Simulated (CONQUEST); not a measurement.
The system is NbRh.

```
Rh Nb
1.0
     2.84200    0.00000    0.00000
     0.00000    2.84200    0.00000
     0.00000    0.00000    3.80900
Rh Nb
1 1
Direct
  0.50000 0.50000 0.50000
  0.00000 0.00000 0.00000
```

```yaml
Program: CONQUEST 1.3
Task: single point
Functional: PBE
Potentials_or_basis: PseudoDojo NC PBE, DZP, grid cutoff 120 Ha
k_mesh: 9 × 9 × 7
Occupations: fermi-dirac, width 0.05 eV
Spin: no spin polarisation
```

On this cell: pressure 9.7 GPa; largest force under 0.003 eV/Å; band gap on the k mesh none (metal or under the smearing width).

The same run follows on a disturbed copy (atoms moved at random, drawn with an rms of 0.05 Å):

```
CELL_PARAMETERS angstrom
2.84200 0.00000 0.00000
0.00000 2.84200 0.00000
0.00000 0.00000 3.80900
ATOMIC_POSITIONS crystal
Rh 0.49400 0.49796 0.49992
Nb 0.01433 0.99886 0.01727
```

Problem. What does the disturbed cell give?

Solution. The energy (extrapolated to zero smearing) moves by +16.3 meV/atom; pressure 10.2 GPa; largest force 0.796 eV/Å; band gap on the k mesh none (metal or under the smearing width).

Forces in eV/Å, atoms in the order of the input:
```
Rh   0.306  0.012  0.735
Nb  -0.313 -0.014 -0.719
```

Stress tensor (GPa, compression positive):
```
 9.04  0.06  0.67
 0.06  9.22  0.03
 0.67  0.03 12.48
```

Caveats: the basis of atomic orbitals isn't converged, which shifts pressures, moduli and gaps.

Of two timed runs behind this (PBE single point), the shorter needed 3.4 min of wall time and the longer 3.5 min, on one thread of Intel Xeon Platinum 8259CL (Skylake/Cascade Lake). Launch command: `OMP_NUM_THREADS=1 Conquest`. The hosts were shared with other jobs, which can slow a run.
